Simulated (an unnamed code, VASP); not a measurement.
Given: the input of a run of VASP 6.6.1 on TaS2.

Contents of INCAR:

```
ALGO = Fast ; EDIFF = 1E-6
EDIFFG = -0.01 ; ENCUT = 600
GGA = PE ; IBRION = 2
ISIF = 3 ; ISMEAR = -1
IVDW = 12 ; LASPH = T
LCHARG = F ; LREAL = F
LWAVE = F ; NELM = 100
NSW = 40 ; PREC = Accurate
SIGMA = 0.05
```

The input KPOINTS:

```
k-points
0
Gamma
  9 9 5
```

Contents of POSCAR:

```
TaS2
1.0
    3.3500000000      0.0000000000      0.0000000000
   -1.6750000000      2.9011851027      0.0000000000
    0.0000000000      0.0000000000      5.8600000000
Ta S
1 2
Direct
    0.0000000000      0.0000000000      0.0000000000
    0.6666666667      0.3333333333      0.7500000000
    0.3333333333      0.6666666667      0.2500000000
```

Potentials or basis: VASP PAW PBE potentials, release 64 (Ta_pv, S).

The run is started by

```bash
$ cat potpaw_PBE.64/Ta_pv/POTCAR potpaw_PBE.64/S/POTCAR > POTCAR
$ mpirun -np 1 vasp_std > vasp.out
```

Q: Translate it to the unnamed code. Potentials there: unnamed-code PAW.

A: As run (the cutoff follows the program's own potentials):

input.yaml

```yaml
crystal:
  lattice:
    - [3.35, 0.0, 0.0]
    - [-1.675, 2.9011851027, 0.0]
    - [0.0, 0.0, 5.86]
  atoms:
    - { symbol: Ta, position: [0.0, 0.0, 0.0] }
    - { symbol: S, position: [0.6666666667, 0.3333333333, 0.75] }
    - { symbol: S, position: [0.3333333333, 0.6666666667, 0.25] }
hamiltonian:
  xc: pbe
  pseudopotentials: { kind: paw }
  dispersion: d3bj
kpoints:
  mp_grid: { grid: [9, 9, 5] }
scf:
  occupations: { method: fermi_dirac, width: 0.05 }
output:
  forces: true
  stress: true
relax:
  f_tol: 0.01
  max_steps: 40
  cell: { stress_tol: 0.05 }
```

Potentials or basis: unnamed-code PAW.

Run with:

```bash
$ dft run input.yaml --threads 2 --pin off --max-ram 5632MiB --backend cpu --events-out ev --progress --plain --runs-dir out
```

Both were run:

|  | VASP | unnamed code | unnamed code less VASP |
| --- | --- | --- | --- |
| relaxed volume (Å³/atom) | 18.54 | 18.54 | 0.000 |
| relaxed cell length with the largest relative difference (Å) | 5.793 | 5.793 | +0.0005 |
| energy change over the relaxation (meV/atom) | -32 | -32 | +0.2 |

The two sets of potentials don't hold the same shells in valence.

Caveats: the plane-wave basis is chosen anew once the cell has moved, so the energies of steps on either side of that aren't comparable (unnamed code). Spin-orbit coupling is left out, which matters for the levels of Ta.

How long it took:

- unnamed code: 3.6 s of wall time on 2 threads of an Intel Xeon 6975P-C (Granite Rapids), started by `dft run input.yaml --threads 2 --pin off --max-ram 5632MiB --backend cpu --events-out ev --progress --plain --runs-dir out`.

Each run was timed once on a host shared with other jobs, which can slow it. The unnamed code's time covers its whole relaxation, of 6 steps. The unnamed code was a development build. These times show the scale of the cost.
